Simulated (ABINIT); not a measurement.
# BW (Cmcm) in ABINIT: further runs

One crystal, BW, is run at these levels: LDA, PBEsol; tasks: single point.

All numbers are computed with ABINIT 10.8.3 (patched build); they aren't measurements. Logs are shortened: lines on timing, memory, paths and dates and some standing lists are left out, and cuts for length are marked. The log counts tension as positive stress, the text compression.

## (1) The structure

It takes space group Cmcm (No. 63, orthorhombic). The conventional cell has a = 3.162 Å, b = 8.482 Å, c = 3.095 Å, α = 90.00°, β = 90.00°, γ = 90.00°. W (site symmetry m2m) has 7 B at 2.32 to 2.50 Å as nearest neighbours. Around B (site symmetry m2m) lie 2 B at 1.86 Å.

The cell comes from a database or a generator and needn't be the stable form of this composition.

## (2) Single point, LDA

File run.abi:

```
# Pseudopotentials
pp_dirpath "./"
pseudos "W.upf, B.upf"

# Structure
acell 3*1.0 Angstrom
rprim
     1.5809060600    -4.2411156800     0.0000000000
     1.5809060600     4.2411156800     0.0000000000
     0.0000000000     0.0000000000     3.0951265000
ntypat 2
znucl 74 5
natom 4
typat 1 1 2 2
xred
     0.1446147700     0.8553852300     0.2500000000
     0.8553852300     0.1446147700     0.7500000000
     0.4389781600     0.5610218400     0.2500000000
     0.5610218400     0.4389781600     0.7500000000
chkprim 0
chksymtnons 0
tolsym 1.0e-6

# Plane-wave basis
ecut 816.341587 eV

# k points
kptopt 1
ngkpt 7 7 7
nshiftk 1
shiftk 0.0 0.0 0.0

# Exchange and correlation
ixc 7

# Bands and occupations
nband 21
occopt 3
tsmear 0.00183747

# SCF cycle
nstep 100
tolvrs 1.0e-10

# Output
iomode 3
prtwf 0
prtden 0
prteig 0
prtebands 0
enunit 1
```

Potentials or basis: PseudoDojo NC SR LDA v0.4.1 standard.

Run with:

```sh
> abinit run.abi > log 2>&1
```

run.abo:

```text
.Version 10.8.3 of ABINIT
 Symmetries : space group Cm c m (# 63); Bravais oC (1-face-center ortho.)
================================================================================
 Values of the parameters that define the memory need of the present run
     intxc =       0    ionmov =       0      iscf =       7    lmnmax =       8
     lnmax =       8     mgfft =      45  mpssoang =       4    mqgrid =    3001
     natom =       4  nloc_mem =       1    nspden =       1   nspinor =       1
    nsppol =       1      nsym =       8    n1xccc =    2501    ntypat =       2
    occopt =       3   xclevel =       1
       mpw =        2223          nfft =       60750          nkpt =          64
================================================================================
================================================================================

--------------------------------------------------------------------------------
------------- Echo of variables that govern the present computation ------------
--------------------------------------------------------------------------------
 -outvars: echo values of preprocessed input variables --------
            acell      1.8897261259E+00  1.8897261259E+00  1.8897261259E+00 Bohr
              amu      1.83850000E+02  1.08110000E+01
          chkprim           0
      chksymtnons           0
             ecut      3.00000000E+01 Hartree
           enunit           1
                       outvar_i_n : Printing only first  50 k-points.
              ixc           7
                       outvar_i_n : Printing only first  50 k-points.
         kptrlatt        7    0    0      0    7    0      0    0    7
          kptrlen      4.09425899E+01
            natom           4
            nband          21
            ngfft          45      45      30
             nkpt          64
            nstep         100
             nsym           8
           ntypat           2
                       prtocc : prtvol=0, do not print more k-points.
           occopt           3
           prtden           0
        prtebands           0
           prteig           0
            prtwf           0
            rprim      1.5809060600E+00 -4.2411156800E+00  0.0000000000E+00
                       1.5809060600E+00  4.2411156800E+00  0.0000000000E+00
                       0.0000000000E+00  0.0000000000E+00  3.0951265000E+00
          spgroup          63
           tolsym      1.00000000E-06
           tolvrs      1.00000000E-10
           tsmear      1.83747000E-03 Hartree
            typat      1  1  2  2
                       outvars : Printing only first  50 k-points.
           xangst      1.5809060600E+00  3.0144597428E+00  7.7378162500E-01
                       1.5809060600E+00 -3.0144597428E+00  2.3213448750E+00
                       1.5809060600E+00  5.1760136489E-01  7.7378162500E-01
                       1.5809060600E+00 -5.1760136489E-01  2.3213448750E+00
            xcart      2.9874794842E+00  5.6965033314E+00  1.4622353525E+00
                       2.9874794842E+00 -5.6965033314E+00  4.3867060575E+00
[... 129 lines left out ...]
    3      -0.007245206245      0.007245206245      0.000000000000
    4       0.007245206245     -0.007245206245      0.000000000000

 cartesian coordinates (angstrom) at end:
    1      1.58090606000000     3.01445974278681     0.77378162500000
    2      1.58090606000000    -3.01445974278681     2.32134487500000
    3      1.58090606000000     0.51760136489290     0.77378162500000
    4      1.58090606000000    -0.51760136489290     2.32134487500000

 cartesian forces (hartree/bohr) at end:
    1      0.00000000000000    -0.00192126724536    -0.00000000000000
    2     -0.00000000000000     0.00192126724536     0.00000000000000
    3      0.00000000000000    -0.00090400694536     0.00000000000000
    4      0.00000000000000     0.00090400694536     0.00000000000000
 frms,max,avg= 8.6684258E-04 1.9212672E-03   0.000E+00  0.000E+00  0.000E+00 h/b

 cartesian forces (eV/Angstrom) at end:
    1      0.00000000000000    -0.09879553399810    -0.00000000000000
    2     -0.00000000000000     0.09879553399810     0.00000000000000
    3      0.00000000000000    -0.04648590617489     0.00000000000000
    4      0.00000000000000     0.04648590617489     0.00000000000000
 frms,max,avg= 4.4574838E-02 9.8795534E-02   0.000E+00  0.000E+00  0.000E+00 e/A
 length scales=  1.889726125908  1.889726125908  1.889726125908 bohr
              =  1.000000000000  1.000000000000  1.000000000000 angstroms
 Fermi (or HOMO) energy (eV) =  18.52336   Average Vxc (eV)= -14.25837
 Eigenvalues (   eV  ) for nkpt=  64  k points:
 kpt#   1, nband= 21, wtk=  0.00292, kpt=  0.0000  0.0000  0.0000 (reduced coord)
 -56.09158  -55.98667  -20.73797  -20.35748  -20.34710  -20.13040  -19.94612  -19.93380
   4.45500    9.60860   13.04324   13.53190   13.86103   14.00346   15.73926   17.23568
  17.81316   18.51987   19.68440   19.70549   20.77009
 prteigrs : prtvol=0 or 1, do not print more k-points.

--- !EnergyTerms
iteration_state     : {dtset: 1, }
comment             : Components of total free energy in Hartree
kinetic             :  4.50021632497007E+01
hartree             :  1.77044041961788E+01
xc                  : -3.55275686312874E+01
Ewald energy        : -1.25476205002013E+02
psp_core            :  3.51300876323749E+00
local_psp           : -8.85156811527848E+01
non_local_psp       :  2.54775505302761E+01
internal            : -1.57822328046692E+02
'-kT*entropy'       : -4.47566939452655E-04
total_energy        : -1.57822775613632E+02
total_energy_eV     : -4.29457650563533E+03
band_energy         : -8.58117425122610E+00
...

 Cartesian components of stress tensor (hartree/bohr^3)
  sigma(1 1)=  3.55651048E-04  sigma(3 2)=  0.00000000E+00
  sigma(2 2)=  3.79343814E-04  sigma(3 1)=  0.00000000E+00
  sigma(3 3)=  4.07826811E-04  sigma(2 1)=  0.00000000E+00

-Cartesian components of stress tensor (GPa)         [Pressure= -1.1208E+01 GPa]
- sigma(1 1)=  1.04636151E+01  sigma(3 2)=  0.00000000E+00
- sigma(2 2)=  1.11606803E+01  sigma(3 1)=  0.00000000E+00
- sigma(3 3)=  1.19986790E+01  sigma(2 1)=  0.00000000E+00

== END DATASET(S) ==============================================================
================================================================================

 -outvars: echo values of variables after computation  --------
            acell      1.8897261259E+00  1.8897261259E+00  1.8897261259E+00 Bohr
           etotal     -1.5782277561E+02
            fcart      1.5988971950E-19 -1.9212672454E-03 -2.0230863585E-31
                      -5.2189629532E-19  1.9212672454E-03  6.7436211950E-32
                       1.3855988923E-19 -9.0400694536E-04  6.7436211950E-32
                       2.2344668658E-19  9.0400694536E-04  6.7436211950E-32
            rprim      1.5809060600E+00 -4.2411156800E+00  0.0000000000E+00
                       1.5809060600E+00  4.2411156800E+00  0.0000000000E+00
                       0.0000000000E+00  0.0000000000E+00  3.0951265000E+00
           strten      3.5565104790E-04  3.7934381446E-04  4.0782681086E-04
                       0.0000000000E+00  0.0000000000E+00  0.0000000000E+00
           xangst      1.5809060600E+00  3.0144597428E+00  7.7378162500E-01
                       1.5809060600E+00 -3.0144597428E+00  2.3213448750E+00
                       1.5809060600E+00  5.1760136489E-01  7.7378162500E-01
                       1.5809060600E+00 -5.1760136489E-01  2.3213448750E+00
             xred      1.4461477000E-01  8.5538523000E-01  2.5000000000E-01
                       8.5538523000E-01  1.4461477000E-01  7.5000000000E-01
                       4.3897816000E-01  5.6102184000E-01  2.5000000000E-01
                       5.6102184000E-01  4.3897816000E-01  7.5000000000E-01
 Calculation completed.
```

It took 87 s on 1 thread of Intel Xeon 6975P-C (Granite Rapids), shared host; peak memory 0.1 GiB.

Results:

- Free energy: -4294.5765 eV
- Pressure: -11.2 GPa
- Largest force: 0.099 eV/Å
- Band gap on the k mesh: none (metal or under the smearing width)
- Valence electrons inside the program's atomic spheres: W 10.25; B 2.74

Forces on the atoms (eV/Å):
```
W    0.000 -0.099  0.000
W    0.000  0.099  0.000
B    0.000 -0.046  0.000
B    0.000  0.046  0.000
```

## (3) Single point, PBEsol

run.abi, as its differences from that of step 2:

```diff
@@ -5,7 +5,7 @@
 # Structure
-acell 3*1.0 Angstrom
+acell 4.5261822966 4.5261822966 3.0951265 Angstrom
 rprim
-     1.5809060600    -4.2411156800     0.0000000000
-     1.5809060600     4.2411156800     0.0000000000
-     0.0000000000     0.0000000000     3.0951265000
+     0.3492802447    -0.9370183086     0.0000000000
+     0.3492802447     0.9370183086     0.0000000000
+     0.0000000000     0.0000000000     1.0000000000
 ntypat 2
@@ -24,3 +24,3 @@
 # Plane-wave basis
-ecut 816.341587 eV
+ecut 925.187132 eV
 
@@ -33,3 +33,3 @@
 # Exchange and correlation
-ixc 7
+ixc -116133
```

Potentials or basis: PseudoDojo NC SR PBEsol v0.4.1 standard.

Run with:

```sh
> mpirun --bind-to none -np 4 abinit run.abi > log 2>&1
```

Wall time 49 s (4 MPI ranks of Arm Neoverse V1, shared host); peak memory 0.36 GiB.

The run converged. Its results:

* Free energy: -4288.4088 eV
* Pressure: -3.5 GPa
* Largest force: 0.142 eV/Å
* Band gap on the k mesh: none (metal or under the smearing width)
* Valence electrons inside the program's atomic spheres: W 10.22; B 2.73

Forces in eV/Å, atoms in the order of the input:
```
W    0.000 -0.142  0.000
W    0.000  0.142  0.000
B    0.000  0.023  0.000
B    0.000 -0.023  0.000
```

Stress tensor (GPa, compression positive):
```
-2.93  0.00  0.00
 0.00 -3.56  0.00
 0.00  0.00 -4.08
```

Levels at points of the mesh, in eV from the Fermi level:
```csv
k point,band 15,band 16,band 17,band 18,band 19,band 20
"(0.00, 0.00, 0.00)",-2.82,-1.29,-0.71,0.00,1.18,1.18
```

The run has no spin-orbit coupling, so splittings on W are missing.
